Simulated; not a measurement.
**H4BrN: reading a single point**

```
CELL_PARAMETERS angstrom
3.99812 0.00000 0.00000
0.00000 3.99812 0.00000
0.00000 0.00000 3.99812
ATOMIC_POSITIONS crystal
N 0.00000 0.00000 0.00000
Br 0.50000 0.50000 0.50000
H 0.14800 0.14800 0.14800
H 0.14800 0.85200 0.85200
H 0.85200 0.85200 0.14800
H 0.85200 0.14800 0.85200
```

Method: PBE, no spin polarisation; PAW, plane waves to 420 eV, 7×7×7 Γ-centred mesh, fermi-dirac occupations (width 0.1 eV), atoms fixed.

Problem. Where is the largest force?

Solution. The largest is on H5 (and as large on other atoms): 0.62 eV/Å, components (-0.36, -0.36, 0.36). It makes 180° with the line to a nearest neighbour, N1 at 1.02 Å, pointing away from it.

Problem. Is the cell too large or too small?

Solution. The pressure is 3.4 GPa (compression positive), so with the atoms held at these fractions the cell would first expand.

Problem. What is the character of the valence top and the conduction bottom?

Solution. Within 0.7 eV of the edges, the states project mainly on Br p (96 %) below the gap and on H s (54 %) and N s (25 %) above it.

Problem. Give the Bader charges.

Solution. Bader charges in e: H +0.46, Br -0.74, N -1.12. In the mean H gives up most and N takes most.

Problem. Is there a gap, and of what kind?

Solution. The gap is 4.23 eV, indirect (the least direct gap found is 4.31 eV).

Origin: a database entry at a rescaled volume.

Run time: the run behind this (6 atoms in its input) took 3.2 min of wall time on one thread (processor not recorded). The program was a development build.
